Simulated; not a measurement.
## How far is PAW off for Ga$_{2}$Pt?

```
Ga Pt
1.0
     0.00000    2.96792    2.96792
     2.96792    0.00000    2.96792
     2.96792    2.96792    0.00000
Ga Pt
2 1
Direct
  0.75000 0.75000 0.75000
  0.25000 0.25000 0.25000
  0.00000 0.00000 0.00000
```

Atoms are numbered in the order listed.

The cell is the one relaxed in the Materials Project (mp-22095), not relaxed further here; entries there can be hypothetical.

No spin–orbit coupling, which matters for the heavy atoms here.

Levels of theory: DFT, r2SCAN, PAW with the program's default frozen-core files, scalar-relativistic; DFT, r2SCAN, all-electron LAPW, scalar-relativistic.

For PAW: a Γ-centred 11×11×11 k mesh, Fermi–Dirac smearing of 0.03 eV, cutoff 500 eV, no spin polarisation; the PAW files were made with PBE, and the program remakes their frozen cores for this functional. LAPW targets a basis error of 1 meV/atom. The runs share mesh, smearing and spin set-up. Plane-wave (PAW) pressures include the program's estimate of the Pulay term.

Stress and pressure are positive in compression.

Levels count from the Fermi level.

PAW results:

| quantity | PAW |
| --- | --- |
| pressure (GPa) | 0.05 |
| highest filled level at L (eV) | -3.324 |
| lowest empty level at L (eV) | 1.349 |
| highest filled level at Γ (eV) | -3.452 |
| lowest empty level at Γ (eV) | 0.468 |

Question: What does all-electron LAPW give for the same quantities?

Answer: 
| quantity | LAPW |
| --- | --- |
| pressure (GPa) | 0.02 |
| highest filled level at L (eV) | -3.322 |
| lowest empty level at L (eV) | 1.347 |
| highest filled level at Γ (eV) | -3.450 |
| lowest empty level at Γ (eV) | 0.482 |

Cost: of two timed runs behind this (inputs of 3 atoms), the shorter took 46 s of wall time and the longer 86 s, on one thread (processor not recorded). The program was a development build.
